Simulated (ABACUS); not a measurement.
CdTe: equation of state with r2SCAN

Crystal: CdTe.

```xyz
2
Lattice="0.0000 3.2050 3.2050 3.2050 0.0000 3.2050 3.2050 3.2050 0.0000" Properties=species:S:1:pos:R:3 pbc="T T T"
Te    4.8075    4.8075    4.8075
Cd    0.0000    0.0000    0.0000
```

* Program: ABACUS 3.10.1
* Task: equation of state
* Functional: r2SCAN
* Potentials or basis: SG15 ONCV 1.2 PBE
* Cutoff: 1401 eV
* Density cutoff: 5606 eV
* Basis: DZP LCAO (the cutoffs set its grid)
* k mesh: 5 × 5 × 5
* Occupations: fermi-dirac, width 0.05 eV
* Spin: no spin polarisation

| Item | Value |
| --- | --- |
| Equilibrium volume | 35.12 Å³/atom (rough: see the caveat) |
| Bulk modulus | 42 GPa (rough) |

Energy against volume, from the lowest point:
| volume (Å³/atom) | energy (meV/atom) |
| --- | --- |
| 30.947 | 83.04 |
| 32.263 | 35.72 |
| 33.580 | 9.45 |
| 34.897 | 0.00 |

All runs of the series together: 2.4 min on 4 threads of AMD EPYC 7R43 64-Core Processor (Zen 3) (shared host).

Caveat: the atomic orbitals were generated for these runs and aren't a published set; the minimum lies near or beyond the end of the volumes run; the potentials were made for another functional, which shifts forces and pressure; the basis of atomic orbitals isn't converged, which shifts pressures, moduli and gaps. The run has no spin-orbit coupling, so splittings on Te are missing.
